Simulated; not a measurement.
The system is ZnSO4.

```
Zn S O
1.0
     0.00000    3.87280    3.87280
     3.87280    0.00000    3.87280
     3.87280    3.87280    0.00000
Zn S O
1 1 4
Cartesian
  5.8092 5.8092 5.8092
  0.0000 0.0000 0.0000
  6.9068 4.7116 4.7116
  4.7116 6.9068 4.7116
  6.9068 6.9068 6.9068
  4.7116 4.7116 6.9068
```

The cell comes from a database or a generator and needn't be the stable form of this composition.

A run of the program on this cell left the log below. Logs are shortened: lines on timing, memory, paths and dates and some standing lists are left out, and cuts for length are marked.

```text
Warning: RAYON_NUM_THREADS=2 ignored (pool sized by the plan → 2); use --threads N
Engine: dft, x86_64-unknown-linux-gnu
Pseudopotentials: kind: paw
Pseudopotential: Zn, paw, valence charge 12, recommended cutoff 420 eV (normal), Zn.paw
Pseudopotential: S, paw, valence charge 6, recommended cutoff 420 eV (normal), S.paw
Pseudopotential: O, paw, valence charge 6, recommended cutoff 420 eV (normal), O.paw
Functional definition: SPW92
  exchange = slater_x
  correlation = pw_c
Crystal: 6 atoms, lattice volume = 116.173 Å³
Basis set: ecut = 420 eV, 2229 PW (Γ)
Bands: 27, of which v1, the nominal top of the filled ones, is band 21 counted from 1 (20 counted from 0)
Symmetry: 24 space group operations
Space group: F-43m (ITA 216), of the structure as read, at distance tolerance 4.9e-5 Å
k-points: 16 of 216 (time reversal used)
Non-local potential: Zn, projectors of the file, l = 0: 2, l = 1: 2, l = 2: 3, l = 3: 1
Non-local potential: S, projectors of the file, l = 0: 2, l = 1: 2, l = 2: 2
Non-local potential: O, projectors of the file, l = 0: 2, l = 1: 2, l = 2: 1
PAW form: soft (Blöchl's): semilocal exchange-correlation on the pseudo side does not see the compensation charge
PAW frozen core: Zn, regenerated for the run's functional, and the local potential with it (the file was generated under x = pbe(κ = 0.804, μ = 0.2195149727645171), c = pbe(β = 0.06672455060314922))
PAW frozen core: S, regenerated for the run's functional, and the local potential with it (the file was generated under x = pbe(κ = 0.804, μ = 0.2195149727645171), c = pbe(β = 0.06672455060314922))
PAW frozen core: O, regenerated for the run's functional, and the local potential with it (the file was generated under x = pbe(κ = 0.804, μ = 0.2195149727645171), c = pbe(β = 0.06672455060314922))
PAW one-centre angular grid: Zn, 590 points (default); XC on 64 Gauss nodes
[... 95 lines left out ...]
  E_nonlocal   = 853.533178
  E_hartree    = 2249.758129
  E_xc         = -518.737201
  E_vxc        = -510.858936  (∫ρ·V_xc dr)
  E_paw        = -2925.291228  (= ΣΔE_a)
  E_vpaw       = -567.885863  (= ΣTr[D̂ρ^β])
  E_aug_tail   = 0.010099  (compensation charges beyond the density's cutoff)
  E_ewald      = -1412.350567
  E_core_change = 2.098025  (= ΣΔE_core)
  E_smearing   = -0.000000  (= −TS)
  E_closure    = -0.000000  (closes the sum)
  Σ components = -6334.922163   (vs F -6334.922163, Δ=0.00e0)
--- Forces (eV/Å), atoms counted from 1 ---
  atom   1  Zn    -0.00000000    -0.00000000    -0.00000000
  atom   2  S     -0.00000000     0.00000000     0.00000000
  atom   3  O     -0.00003362     0.00003362     0.00003362
  atom   4  O      0.00003362    -0.00003362     0.00003362
  atom   5  O     -0.00003362    -0.00003362    -0.00003362
  atom   6  O      0.00003362     0.00003362    -0.00003362
  max |Σ_I F_I| component: 7.11e-17 eV/Å
--- Stress (GPa, compression-positive) ---
       -0.004259      -0.000000      -0.000000
        0.000000      -0.004259       0.000000
        0.000000       0.000000      -0.004259
  P = ⅓ Tr σ = -0.0043 GPa (-0.043 kbar)
--- Band table (eV; the first three rows and the last of 16) ---
  k-point 0: bands = ["-23.4673", "-19.0379", "-19.0379", "-19.0379", "-10.7342", "-7.7873", "-7.7873", "-7.7873", "-5.1799", "-5.1799", "-4.8817", "-4.8817", "-4.8817", "-2.8348", "-2.8348", "-1.9620", "-1.9620", "-1.9620", "-0.6740", "-0.6740", "-0.6740", "4.0649", "6.5932", "7.4968", "7.4968", "7.4968", "11.0527"]
  k-point 1: bands = ["-23.4599", "-19.0662", "-19.0389", "-19.0389", "-10.6130", "-7.8678", "-7.7838", "-7.7838", "-5.1705", "-5.1705", "-4.7894", "-4.7894", "-4.7873", "-2.8950", "-2.8950", "-2.3122", "-2.0628", "-2.0628", "-0.7080", "-0.7080", "-0.6726", "4.4221", "6.7002", "7.7380", "7.7635", "7.7635", "10.0379"]
  k-point 2: bands = ["-23.4450", "-19.1223", "-19.0409", "-19.0409", "-10.3448", "-8.0534", "-7.7774", "-7.7774", "-5.1637", "-5.1637", "-4.5366", "-4.5366", "-4.5067", "-3.0982", "-3.0982", "-3.0458", "-2.2476", "-2.2476", "-0.7579", "-0.7579", "-0.6709", "5.1460", "6.8656", "8.2709", "8.3786", "8.3786", "9.2467"]
  k-point 15: bands = ["-23.4274", "-19.1802", "-19.0468", "-19.0465", "-9.9404", "-8.3642", "-7.7826", "-7.7640", "-5.1545", "-4.9993", "-4.4399", "-4.1026", "-3.8625", "-3.5943", "-3.3220", "-3.2024", "-3.0909", "-2.6321", "-0.8734", "-0.7820", "-0.7008", "6.6920", "7.3897", "8.2167", "8.4664", "9.4521", "9.5908"]
--- Relaxed structure (5 steps of the walk, 5 accepted, 2 SCFs on fresh bases) ---
  F+E_penalty+E_count = -6334.92216348 eV   max|allowed force component| = 3.362e-5 eV/Å   (the final SCF, on the basis selected at the relaxed cell)
  cell:  # Å, volume = 114.3672 Å³
    - [3.821529024671699e-35, 3.8526289858269207, 3.8526289858269207]
    - [3.8526289858269207, 1.0891357720314324e-33, 3.8526289858269207]
    - [3.8526289858269207, 3.8526289858269207, 5.732293537007539e-34]
  atoms:
    - { symbol: Zn, position: [0.7500000000000001, 0.7500000000000001, 0.7500000000000001] }
    - { symbol: S, position: [-1.428925557301647e-20, -1.9538369865145306e-20, 9.010979534820644e-20] }
    - { symbol: O, position: [0.32864434602842096, 0.8904518846571932, 0.8904518846571932] }
    - { symbol: O, position: [0.8904518846571932, 0.32864434602842096, 0.8904518846571932] }
    - { symbol: O, position: [0.8904518846571932, 0.8904518846571932, 0.8904518846571932] }
    - { symbol: O, position: [0.8904518846571932, 0.8904518846571932, 0.32864434602842096] }
```

What input gives this log?

Relaxation of cell and atoms with LDA, no spin polarisation. The files as run (others can give the same):

input.yaml
```yaml
crystal:
  lattice:
    - [0.0, 3.8728039823, 3.8728039823]
    - [3.8728039823, 0.0, 3.8728039823]
    - [3.8728039823, 3.8728039823, 0.0]
  atoms:
    - { symbol: Zn, position: [0.75, 0.75, 0.75] }
    - { symbol: S, position: [0.0, 0.0, 0.0] }
    - { symbol: O, position: [0.32487958, 0.8917068067, 0.8917068067] }
    - { symbol: O, position: [0.8917068067, 0.32487958, 0.8917068067] }
    - { symbol: O, position: [0.8917068067, 0.8917068067, 0.8917068067] }
    - { symbol: O, position: [0.8917068067, 0.8917068067, 0.32487958] }
hamiltonian:
  xc: lda
  pseudopotentials: { kind: paw }
kpoints:
  mp_grid: { grid: [6, 6, 6] }
scf:
  occupations: { method: fermi_dirac, width: 0.05 }
output:
  forces: true
  stress: true
  eigenvalues: true
relax:
  f_tol: 0.01
  max_steps: 40
  cell: { stress_tol: 0.05 }
```

Potentials or basis: built-in PAW.
Launch:
```console
$ dft run input.yaml --threads 2 --pin off --max-ram 5632MiB --backend cpu --events-out ev --progress --plain --runs-dir out
```

Caveat: the plane-wave basis is chosen anew once the cell has moved, so the energies of steps on either side of that aren't comparable; the pressure holds a Pulay correction of +0.6 GPa for the finite cutoff; the PAW data sets come from PBE, with cores solved anew for the run's functional, which leaves a small shift of forces and pressure.
